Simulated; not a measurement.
# CSO (R3m): equation of state

How stiff is CSO in PBE, and what volume does it want? The cell is scaled to several volumes.

All numbers are computed with an electronic-structure code; they aren't measurements. Logs are shortened: lines on timing, memory, paths and dates and some standing lists are left out, and cuts for length are marked.

## 1. Starting point

It takes space group R3m (No. 160, trigonal). Conventional cell: a = 6.588 Å, b = 6.588 Å, c = 6.071 Å, α = 90.00°, β = 90.00°, γ = 120.00°. S (site symmetry 3m) has 1 C at 1.56 Å as nearest neighbours. O (site symmetry 3m) is surrounded by 1 C at 1.18 Å. Around C (site symmetry 3m) lie 1 O at 1.18 Å.

The cell comes from a database or a generator and needn't be the stable form of this composition.

## 2. Single point, PBE, 23.83 Å³/atom (volume scaled by 0.94)

Input file input.yaml:

```yaml
crystal:
  lattice:
    - [3.2267458917, 1.8629626092, 1.9822116695]
    - [-3.2267458917, 1.8629626092, 1.9822116695]
    - [0.0, -3.7259252184, 1.9822116695]
  atoms:
    - { symbol: S, position: [0.541004, 0.541004, 0.541004] }
    - { symbol: O, position: [0.991493, 0.991493, 0.991493] }
    - { symbol: C, position: [0.797703, 0.797703, 0.797703] }
hamiltonian:
  xc: pbe
  pseudopotentials: { kind: paw }
kpoints:
  mp_grid: { grid: [7, 7, 7] }
scf:
  occupations: { method: fermi_dirac, width: 0.05 }
output:
  forces: true
  stress: true
  eigenvalues: true
```

Potentials or basis: built-in PAW.

Started as:

```sh
> dft run input.yaml --threads 2 --pin off --max-ram 5120MiB --backend cpu --events-out ev --progress --plain --runs-dir out
```

Output:

```text
Warning: RAYON_NUM_THREADS=2 ignored (pool sized by the plan → 2); use --threads N
Engine: dft, x86_64-unknown-linux-gnu
Pseudopotentials: kind: paw
Pseudopotential: S, paw, valence charge 6, recommended cutoff 420 eV (normal), S.paw
Pseudopotential: O, paw, valence charge 6, recommended cutoff 420 eV (normal), O.paw
Pseudopotential: C, paw, valence charge 4, recommended cutoff 420 eV (normal), C.paw
Functional definition: PBE
  parameter kappa = 0.804
  parameter beta = 0.06672455060314922
  exchange = pbe_x(kappa = kappa, mu = beta*pi^2/3)
  correlation = pbe_c(beta = beta)
Crystal: 3 atoms, lattice volume = 71.494 Å³
Basis set: ecut = 420 eV, 1375 PW (Γ), exchange–correlation on 60×60×60 points (8 copies of the dense FFT grid, shifted against one another)
Bands: 12, of which v1, the nominal top of the filled ones, is band 8 counted from 1 (7 counted from 0)
Symmetry: 6 space group operations
Space group: R3m (ITA 160), of the structure as read, at distance tolerance 4.2e-5 Å
k-points: 44 of 343 (time reversal used)
Non-local potential: S, projectors of the file, l = 0: 2, l = 1: 2, l = 2: 2
Non-local potential: O, projectors of the file, l = 0: 2, l = 1: 2, l = 2: 1
Non-local potential: C, projectors of the file, l = 0: 2, l = 1: 2, l = 2: 1
PAW form: soft (Blöchl's): semilocal exchange-correlation on the pseudo side does not see the compensation charge
PAW one-centre angular grid: S, 110 points (default); XC on 64 Gauss nodes
PAW one-centre angular grid: O, 110 points (default); XC on 64 Gauss nodes
PAW one-centre angular grid: C, 110 points (default); XC on 64 Gauss nodes
Initial density: superposition of atomic densities (neutral atoms: chi_scale 0, normalization atom), corrected by the library's trained network
Initial wavefunctions: pseudopotential atomic-orbital guess
Functional: x = pbe(κ = 0.804, μ = 0.2195149727645171), c = pbe(β = 0.06672455060314922)
SCF iter   1: F=—  HF=-1719.511416 eV  |F-HF|=—  |Δ(HF+E_count)|=         —  Δρ=4.56e-3  dr2=2.71e-2  ethr=1.77e-3  ⟨swp⟩=5.9  Hψ=3705  notcnv=0
preconditioner: auto → none  [insulator: Δε(μ)=5.109 eV  Ē_g=11.663 eV  σ=0.050 eV  W_gap=1.00  n_scr=12 (ndim 8)  ℏωp=16.4 eV  f_vac=0.181  D(μ)=0.00/eV (n_scr^D=0)  ε∞_Penn≈3.0]
SCF iter   2: F=—  HF=-1719.509045 eV  |F-HF|=—  |Δ(HF+E_count)|=   2.37e-3  Δρ=3.86e-3  dr2=1.91e-2  ethr=1.69e-4  ⟨swp⟩=3.2  Hψ=1351  notcnv=0
SCF iter   3: F=—  HF=-1719.504653 eV  |F-HF|=—  |Δ(HF+E_count)|=   4.39e-3  Δρ=9.49e-4  dr2=3.86e-4  ethr=1.19e-4  ⟨swp⟩=2.8  Hψ=937  notcnv=0
SCF iter   4: F=—  HF=-1719.505290 eV  |F-HF|=—  |Δ(HF+E_count)|=   6.37e-4  Δρ=4.84e-4  dr2=1.59e-4  ethr=2.41e-6  ⟨swp⟩=2.9  Hψ=987  notcnv=0
SCF iter   5: F=—  HF=-1719.505462 eV  |F-HF|=—  |Δ(HF+E_count)|=   1.72e-4  Δρ=1.47e-4  dr2=1.57e-5  ethr=9.91e-7  ⟨swp⟩=2.2  Hψ=830  notcnv=0
SCF iter   6: F=—  HF=-1719.505495 eV  |F-HF|=—  |Δ(HF+E_count)|=   3.28e-5  Δρ=4.17e-5  dr2=7.95e-7  ethr=9.82e-8  ⟨swp⟩=2.0  Hψ=862  notcnv=0
SCF iter   7: F=—  HF=-1719.505496 eV  |F-HF|=—  |Δ(HF+E_count)|=   9.08e-7  Δρ=1.21e-5  dr2=1.57e-7  ethr=6.25e-10  ⟨swp⟩=7.4  Hψ=2972  notcnv=0
SCF iter   8: F=-1719.505496 eV  HF=-1719.505496 eV  |F-HF|=2.12e-8  |Δ(HF+E_count)|=   2.98e-8  Δρ=4.98e-6  dr2=2.59e-8  ethr=6.25e-10  ⟨swp⟩=4.8  Hψ=1752  notcnv=0
SCF 1 converged in 8 iterations: F = -1719.505496 eV  dr2 = 2.59e-8
SCF converged after 8 iterations
Free energy (F): -1719.505496 eV
Harris-Foulkes:  -1719.505496 eV  (|F-HF|=2.12e-8)
Internal energy: -1719.505496 eV  (E = F + TS)
E sigma→0 (E₀):  -1719.505496 eV
Fermi energy:    1.147113 eV
--- Per-component energies (eV) ---
  E_band       = -132.443395
  E_kinetic    = 367.971917
  E_local      = -1029.516683  (includes V_loc(G=0)·N_el)
  E_nonlocal   = 106.280111
  E_hartree    = 353.415496
  E_xc         = -215.448628
  E_vxc        = -236.066959  (∫ρ·V_xc dr)
  E_paw        = -858.137786  (= ΣΔE_a)
  E_vpaw       = -47.942125  (= ΣTr[D̂ρ^β])
  E_aug_tail   = 0.002457  (compensation charges beyond the density's cutoff)
  E_ewald      = -444.072379
  E_smearing   = -0.000000  (= −TS)
  E_closure    = 0.000000  (closes the sum)
  Σ components = -1719.505496   (vs F -1719.505496, Δ=0.00e0)
--- Forces (eV/Å), atoms counted from 1 ---
  atom   1  S     -0.00000000     0.00000000    -2.12859155
  atom   2  O      0.00000000    -0.00000000     1.86766161
  atom   3  C      0.00000000     0.00000000     0.26109429
  max |Σ_I F_I| component: 1.64e-4 eV/Å
--- Stress (GPa, compression-positive) ---
        0.477015      -0.000000       0.000000
       -0.000000       0.477015      -0.000000
        0.000000      -0.000000      12.589207
  P = ⅓ Tr σ = 4.5144 GPa (45.144 kbar)
--- Band table (eV; the first three rows and the last of 44) ---
  k-point 0: bands = ["-22.8052", "-14.9885", "-7.8208", "-5.7062", "-5.7062", "-5.4205", "-1.5501", "-1.5501", "3.7348", "3.7348", "4.4355", "7.5203"]
  k-point 1: bands = ["-22.8034", "-14.9863", "-7.7583", "-5.7800", "-5.7091", "-5.4966", "-1.6149", "-1.5221", "3.7607", "3.7981", "4.8132", "7.4997"]
  k-point 2: bands = ["-22.7991", "-14.9815", "-7.5934", "-5.9905", "-5.7153", "-5.6404", "-1.7531", "-1.4581", "3.8189", "4.0486", "5.6666", "7.4614"]
  k-point 43: bands = ["-22.7820", "-14.9018", "-7.4913", "-6.0701", "-6.0548", "-5.9009", "-1.9177", "-1.8780", "4.4857", "4.5271", "6.5141", "8.2056"]
```

Wall time 2.5 s (2 threads of AMD EPYC 7R43 (Zen 3), shared host); peak memory 0.41 GiB.

What came out:

```
Free energy            : -1719.5055 eV
Pressure               : 4.5 GPa
Largest force          : 2.129 eV/Å
Band gap on the k mesh : 5.07 eV, indirect (least direct gap 5.22 eV)
```

Caveat: odd divisions of the mesh miss points on the zone boundary, where band edges often lie, so the gap on the mesh can be too wide; forces of over 1 eV/Å show positions far from the minimum, so gaps and moduli don't describe the material at rest.

## 3. Single point, PBE, 24.34 Å³/atom (volume scaled by 0.96)

Edit input.yaml of step 2 so:

```diff
@@ -2,5 +2,5 @@
   lattice:
-    - [3.2267458917, 1.8629626092, 1.9822116695]
-    - [-3.2267458917, 1.8629626092, 1.9822116695]
-    - [0.0, -3.7259252184, 1.9822116695]
+    - [3.2494702031, 1.8760824964, 1.9961713666]
+    - [-3.2494702031, 1.8760824964, 1.9961713666]
+    - [0.0, -3.7521649929, 1.9961713666]
   atoms:
@@ -20 +20,5 @@
   eigenvalues: true
+  write_density: true
+  write_potential: true
+  elf: true
+  volumetric_format: npy
```

Potentials or basis: built-in PAW.

Started as:

```sh
> dft run input.yaml --threads 2 --pin off --max-ram 5120MiB --backend cpu --events-out ev --progress --plain --runs-dir out
```

Run time: 2.8 s. Hardware: 2 threads of AMD EPYC 7R43 (Zen 3), shared host; peak memory 0.42 GiB.

It converged, with:

```
Free energy            : -1719.5405 eV
Pressure               : 2.9 GPa
Largest force          : 1.480 eV/Å
Band gap on the k mesh : 5.02 eV, indirect (least direct gap 5.16 eV)
```

Caveat: odd divisions of the mesh miss points on the zone boundary, where band edges often lie, so the gap on the mesh can be too wide; forces of over 1 eV/Å show positions far from the minimum, so gaps and moduli don't describe the material at rest.

## 4. Single point, PBE, 24.85 Å³/atom (volume scaled by 0.98)

Edit input.yaml of step 3 so:

```diff
@@ -2,5 +2,5 @@
   lattice:
-    - [3.2494702031, 1.8760824964, 1.9961713666]
-    - [-3.2494702031, 1.8760824964, 1.9961713666]
-    - [0.0, -3.7521649929, 1.9961713666]
+    - [3.2718810506, 1.8890214053, 2.0099385007]
+    - [-3.2718810506, 1.8890214053, 2.0099385007]
+    - [0.0, -3.7780428106, 2.0099385007]
   atoms:
@@ -20,5 +20 @@
   eigenvalues: true
-  write_density: true
-  write_potential: true
-  elf: true
-  volumetric_format: npy
```

Started as:

```sh
> dft run input.yaml --threads 2 --pin off --max-ram 5120MiB --backend cpu --events-out ev --progress --plain --runs-dir out
```

Wall time 2.2 s (2 threads of AMD EPYC 7R43 (Zen 3), shared host); peak memory 0.41 GiB.

Results (log left out):

- Free energy: -1719.5609 eV
- Pressure: 1.4 GPa
- Largest force: 0.876 eV/Å
- Band gap on the k mesh: 4.97 eV, indirect (least direct gap 5.11 eV)

Caveat: odd divisions of the mesh miss points on the zone boundary, where band edges often lie, so the gap on the mesh can be too wide.

## 5. Single point, PBE, 25.35 Å³/atom

Edit input.yaml of step 4 so:

```diff
@@ -2,5 +2,5 @@
   lattice:
-    - [3.2718810506, 1.8890214053, 2.0099385007]
-    - [-3.2718810506, 1.8890214053, 2.0099385007]
-    - [0.0, -3.7780428106, 2.0099385007]
+    - [3.2939890256, 1.9017854506, 2.0235195782]
+    - [-3.2939890256, 1.9017854506, 2.0235195782]
+    - [0.0, -3.8035709013, 2.0235195782]
   atoms:
```

Started as:

```sh
> dft run input.yaml --threads 2 --pin off --max-ram 5120MiB --backend cpu --events-out ev --progress --plain --runs-dir out
```

Run time: 2.3 s. Hardware: 2 threads of AMD EPYC 7R43 (Zen 3), shared host; peak memory 0.41 GiB.

Results (log left out):

```yaml
Free_energy: -1719.5679 eV
Pressure: 0.1 GPa
Largest_force: 0.956 eV/Å
Band_gap_on_the_k_mesh: 4.92 eV, indirect (least direct gap 5.05 eV)
```

Caveat: odd divisions of the mesh miss points on the zone boundary, where band edges often lie, so the gap on the mesh can be too wide.

## 6. Single point, PBE, 25.86 Å³/atom (volume scaled by 1.02)

Edit input.yaml of step 5 so:

```diff
@@ -2,5 +2,5 @@
   lattice:
-    - [3.2939890256, 1.9017854506, 2.0235195782]
-    - [-3.2939890256, 1.9017854506, 2.0235195782]
-    - [0.0, -3.8035709013, 2.0235195782]
+    - [3.3158041582, 1.9143804233, 2.0369207607]
+    - [-3.3158041582, 1.9143804233, 2.0369207607]
+    - [0.0, -3.8287608467, 2.0369207607]
   atoms:
```

Potentials or basis: built-in PAW.

Started as:

```sh
> dft run input.yaml --threads 2 --pin off --max-ram 5120MiB --backend cpu --events-out ev --progress --plain --runs-dir out
```

Run time: 2.3 s. Hardware: 2 threads of AMD EPYC 7R43 (Zen 3), shared host; peak memory 0.41 GiB.

It converged, with:

```yaml
Free_energy: -1719.5630 eV
Pressure: -1.1 GPa
Largest_force: 1.373 eV/Å
Band_gap_on_the_k_mesh: 4.87 eV, indirect (least direct gap 5.00 eV)
```

Caveat: odd divisions of the mesh miss points on the zone boundary, where band edges often lie, so the gap on the mesh can be too wide; forces of over 1 eV/Å show positions far from the minimum, so gaps and moduli don't describe the material at rest.

## 7. Single point, PBE, 26.37 Å³/atom (volume scaled by 1.04)

Edit input.yaml of step 6 so:

```diff
@@ -2,5 +2,5 @@
   lattice:
-    - [3.3158041582, 1.9143804233, 2.0369207607]
-    - [-3.3158041582, 1.9143804233, 2.0369207607]
-    - [0.0, -3.8287608467, 2.0369207607]
+    - [3.3373359574, 1.9268118133, 2.0501478895]
+    - [-3.3373359574, 1.9268118133, 2.0501478895]
+    - [0.0, -3.8536236267, 2.0501478895]
   atoms:
```

Started as:

```sh
> dft run input.yaml --threads 2 --pin off --max-ram 5120MiB --backend cpu --events-out ev --progress --plain --runs-dir out
```

It took 2.6 s on 2 threads of AMD EPYC 7R43 (Zen 3), shared host; peak memory 0.39 GiB.

It converged, with:

- Free energy: -1719.5470 eV
- Pressure: -2.2 GPa
- Largest force: 2.057 eV/Å
- Band gap on the k mesh: 4.82 eV, indirect (least direct gap 4.94 eV)

Caveat: odd divisions of the mesh miss points on the zone boundary, where band edges often lie, so the gap on the mesh can be too wide; forces of over 1 eV/Å show positions far from the minimum, so gaps and moduli don't describe the material at rest.

## 8. Single point, PBE, 26.87 Å³/atom (volume scaled by 1.06)

Edit input.yaml of step 7 so:

```diff
@@ -2,5 +2,5 @@
   lattice:
-    - [3.3373359574, 1.9268118133, 2.0501478895]
-    - [-3.3373359574, 1.9268118133, 2.0501478895]
-    - [0.0, -3.8536236267, 2.0501478895]
+    - [3.3585934474, 1.9390848309, 2.0632065084]
+    - [-3.3585934474, 1.9390848309, 2.0632065084]
+    - [0.0, -3.878169662, 2.0632065084]
   atoms:
```

Started as:

```sh
> dft run input.yaml --threads 2 --pin off --max-ram 5120MiB --backend cpu --events-out ev --progress --plain --runs-dir out
```

Run time: 2.4 s. Hardware: 2 threads of AMD EPYC 7R43 (Zen 3), shared host; peak memory 0.41 GiB.

Results (log left out):

```
Free energy            : -1719.5212 eV
Pressure               : -3.2 GPa
Largest force          : 2.696 eV/Å
Band gap on the k mesh : 4.77 eV, indirect (least direct gap 4.88 eV)
```

Caveat: odd divisions of the mesh miss points on the zone boundary, where band edges often lie, so the gap on the mesh can be too wide; forces of over 1 eV/Å show positions far from the minimum, so gaps and moduli don't describe the material at rest.

## 9. Equation of state, PBE

Potentials or basis: built-in PAW.

This step only gathers the single runs of the series.

What came out:

- Equilibrium volume: 25.39 Å³/atom
- Bulk modulus at fixed shape and positions: 63 GPa
- Pressure derivative of the bulk modulus: 3.8

Energy against volume, from the lowest point:
```
volume (Å³/atom)  energy (meV/atom)
          23.831              20.81
          24.338               9.16
          24.845               2.35
          25.353               0.00
          25.860               1.63
          26.367               6.96
          26.874              15.58
```

Caveat: the cell was scaled at fixed shape and fractional positions, which overstates the stiffness of a crystal with free parameters, most of all of layers and chains.
